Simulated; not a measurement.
A plane-wave DFT run (scalar-relativistic PAW potentials unless the input names others): input and command.

```yaml
crystal:
  lattice:
    - [4.2556502001, 0.0, 0.0]
    - [-2.1278251, 3.6855011829, 0.0]
    - [0.2745951895, 0.0, 6.8648797382]
  atoms:
    - { symbol: Mg, position: [0.6638417115, 0.3337653409, 0.4982256625] }
    - { symbol: Mg, position: [0.3300763706, 0.6662346591, 0.9982256625] }
    - { symbol: Se, position: [0.669382948, 0.332683978, 0.8767743375] }
    - { symbol: Se, position: [0.3366989699, 0.667316022, 0.3767743375] }
basis:
  ecutwfc: 420
kpoints:
  mp_grid: { grid: [6, 6, 4] }
hamiltonian:
  xc: pbe
scf:
  occupations: { method: fixed }
  max_iter: 80
output:
  forces: true
  eigenvalues: true
  stress: true
```

```bash
dft run input.yaml --threads 1 --pin off --max-ram 2560MiB --backend cpu --events-out ev --progress --plain --runs-dir out
```

Abridged log:
```
Basis set: ecut = 420 eV, 2093 PW (Γ), exchange–correlation on 60×60×96 points (8 copies of the dense FFT grid, shifted against one another)
Bands: 32, of which v1, the nominal top of the filled ones, is band 26 counted from 1 (25 counted from 0)
Symmetry: 2 space group operations
k-points: 47 of 144 (time reversal used)
SCF iter   1: F=—  HF=-14790.798051 eV  |F-HF|=—  |Δ(HF+E_count)|=         —  Δρ=6.19e-4  dr2=6.14e-4  ethr=1.77e-3  ⟨swp⟩=4.9  Hψ=5385  notcnv=0  defer=177
SCF iter   2: F=—  HF=-14790.797072 eV  |F-HF|=—  |Δ(HF+E_count)|=   9.79e-4  Δρ=3.58e-4  dr2=2.11e-4  ethr=1.18e-6  ⟨swp⟩=2.2  Hψ=3196  notcnv=0  defer=188
SCF iter   3: F=—  HF=-14790.797045 eV  |F-HF|=—  |Δ(HF+E_count)|=   2.73e-5  Δρ=1.41e-4  dr2=1.88e-5  ethr=4.06e-7  ⟨swp⟩=3.0  Hψ=2738  notcnv=0  defer=141
automatic band count: iteration 3 solves 31 bands in place of 32: the levels show a gap, and the empty bands left out lie too high to hold charge; the band table lists the bands solved (type scf.n_extra_bands for more)
SCF iter   4: F=—  HF=-14790.797064 eV  |F-HF|=—  |Δ(HF+E_count)|=   1.95e-5  Δρ=6.72e-5  dr2=3.94e-6  ethr=3.61e-8  ⟨swp⟩=2.0  Hψ=2550  notcnv=0  defer=115
SCF iter   5: F=—  HF=-14790.797069 eV  |F-HF|=—  |Δ(HF+E_count)|=   4.41e-6  Δρ=2.39e-5  dr2=6.01e-7  ethr=7.57e-9  ⟨swp⟩=2.0  Hψ=2080  notcnv=0  defer=136
SCF iter   6: F=-14790.797069 eV  HF=-14790.797069 eV  |F-HF|=1.08e-8  |Δ(HF+E_count)|=   5.35e-7  Δρ=4.42e-6  dr2=1.86e-8  ethr=1.92e-10  ⟨swp⟩=7.7  Hψ=8431  notcnv=0
SCF 1 converged in 6 iterations: F = -14790.797069 eV  dr2 = 1.86e-8
SCF converged after 6 iterations
Free energy (F): -14790.797069 eV
Harris-Foulkes:  -14790.797069 eV  (|F-HF|=1.08e-8)
Internal energy: -14790.797069 eV  (E = F + TS)
E sigma→0 (E₀):  -14790.797069 eV
Fermi energy:    4.067363 eV
--- Forces (eV/Å), atoms counted from 1 ---
  atom   1  Mg    -0.00008850    -0.00007127     0.00003211
  atom   2  Mg    -0.00008850     0.00007127     0.00003211
  atom   3  Se     0.00008551    -0.00007901    -0.00009700
  atom   4  Se     0.00008551     0.00007901    -0.00009700
--- Stress (GPa, compression-positive) ---
       -0.036936       0.000000      -0.581824
        0.000000       0.029941       0.000000
       -0.581824       0.000000       0.015569
  P = ⅓ Tr σ = 0.0029 GPa (0.029 kbar)
```

One setting here is unusual or wrong in general: fixed occupations typed without regard to the gap (scf.occupations: {"method": "gaussian", "width": 0.02} → {"method": "fixed"}). For this cell it did little harm to the result: the run converged in 6 SCF iterations with an energy at zero smearing within 0.01 meV/atom of the reference's, pressure 0.00 GPa, largest force 0.000 eV/Å, gap on the mesh 2.50 eV. A reference run on usual settings, whose relaxation ended at this geometry, converged, and the end of its own relaxation has pressure 0.00 GPa, largest force 0.000 eV/Å, gap on the mesh 2.50 eV.

The run took 9.3 s on 1 thread of Intel(R) Xeon(R) Platinum 8375C CPU @ 2.90GHz (Ice Lake), with other jobs on the host, peak memory 0.44 GiB.